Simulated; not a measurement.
The system is CuO (Tenorite).

```
CELL_PARAMETERS angstrom
2.34465 -1.71340 0.00000
2.34465 1.71340 0.00000
-0.86055 0.00000 5.05944
ATOMIC_POSITIONS crystal
Cu 0.49680 0.00320 0.50000
Cu 0.00320 0.49680 0.00000
O 0.40560 0.57140 0.75370
O 0.57140 0.40560 0.25370
```

Base run:

```yaml
Program: an electronic-structure code
Functional: LDA
Potentials_or_basis: all-electron LAPW, scalar-relativistic
Cutoff: 426 eV (chosen from the basis error)
Basis_error_allowed: 0.002 eV/atom
k_mesh: 10 × 10 × 5
Occupations: fermi-dirac, width 0.05 eV
Spin: no spin polarisation
```

Its results: pressure -9.4 GPa; largest force 0.792 eV/Å.

Problem. The run is repeated on the same cell with these changes: functional from LDA to PBEsol. What comes out?

Solution. Pressure -2.7 GPa; largest force 0.757 eV/Å.

PBEsol binds less tightly than LDA, so the same cell stands under more pressure.

Caveats: the run has no spin polarisation.

Wall time of the runs with 4 atoms in the input: PBEsol band structure, 64 s; LDA band structure, 66 s. They ran on 2 threads of Intel Xeon Platinum 8375C (Ice Lake). This isn't a like-for-like benchmark. The hosts were shared with other jobs. The program was a development build.
